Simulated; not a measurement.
BaGaSi under changes of volume

One of the cells (26.866 Å³/atom); the others are scaled copies at fixed shape and fractional positions:

```xyz
3
Lattice="4.2378 0.0000 0.0000 -2.1189 3.6700 0.0000 0.0000 0.0000 5.1821" Properties=species:S:1:pos:R:3 pbc="T T T"
Ba    0.0000    0.0000    0.0000
Ga    0.0000    2.4467    2.5911
Si    2.1189    1.2233    2.5911
```

The cell comes from a database or a generator and needn't be the stable form of this composition.

| Quantity | Value |
| --- | --- |
| Program | unnamed code |
| Functional | PBE |
| Potentials or basis | built-in PAW |
| Cutoff | 420 eV (not typed: the program's choice for these potentials) |
| k mesh | 7 × 7 × 5 |
| Occupations | fermi-dirac, width 0.05 eV |
| Spin | no spin polarisation |

```tsv
volume (Å³/atom)	energy over the lowest point (meV/atom)	pressure (GPa)
25.254	21.21	4.0
25.791	9.99	2.7
26.328	3.07	1.5
26.866	0.00	0.4
27.403	?	?
27.940	2.80	-1.2
28.478	7.76	-1.8
```

**Question.** What does the run at 27.403 Å³/atom give?

**Answer.** Energy over the lowest point 0.13 meV/atom; pressure -0.5 GPa.

Worked out: A Birch-Murnaghan fit of order 3 (a polynomial in V^(-2/3)) to the other rows has its minimum at 27.12 Å³/atom with B0 = V·E''(V) = 44 GPa (rough, since the energies scatter) at fixed shape and positions, which overstates the stiffness. It gives 0.06 meV/atom at 27.403 Å³/atom, against the run's 0.13, and -dE/dV = -0.4 GPa, against -0.5.

Energies are extrapolated to zero smearing.

Run times: 7 timed runs behind this (PBE single point; inputs of 3 atoms) took 2.2 to 3.2 s of wall time each (median 2.3 s), on 2 threads of Arm Neoverse V1. Launch command: `dft run input.yaml --threads 2 --pin off --max-ram 5120MiB --backend cpu --events-out ev --progress --plain --runs-dir out`. The hosts were shared, and the program was a development build.
